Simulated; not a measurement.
Relaxed sheet of ZrBrN:

```
CELL_PARAMETERS angstrom
3.60174 0.00000 0.00000
0.00000 4.10571 0.00000
0.00000 0.00000 37.87537
ATOMIC_POSITIONS crystal
Br 0.00000 0.00000 0.42134
Zr 0.50000 0.00000 0.47662
N 0.50000 0.50000 0.49251
N 0.00000 0.00000 0.50749
Zr 0.00000 0.50000 0.52338
Br 0.50000 0.50000 0.57866
```

Computed with DFT PBE+D3(BJ), scalar-relativistic, plane waves, PAW. Plane waves to 420 eV, a k mesh through Γ of 8×8×1 on the computed 6-atom cell and Gaussian smearing (0.02 eV); no spin polarisation. The sheet is isolated along c (Coulomb cut-off).

Atoms relax at each strain; stress is positive in compression. Unstrained: gap 1.84 eV, thickness 5.958 Å.

Question: Which strain in the plane gives ΔE (meV/cell) = 263.4, σxx (N/m) = 8.02, σyy (N/m) = 7.32?

Answer: Biaxial strain of -4 %. Stress that grows in proportion gives ΔE = ½σεA, with A = 14.79 Å² unstrained and both stresses added, so ε is about -3.7 %; positive stress means squeezing. The gap is then 2.26 eV.

Wall-clock times with 6 atoms in the input, where recorded: PBE+D3(BJ) relaxation (5 runs), 66 to 90 s each on 2 threads; PBE+D3(BJ) cell relaxation (2 runs), 75 to 81 s each on 1 to 2 threads. The processor wasn't recorded. This isn't a like-for-like benchmark. The program was a development build.
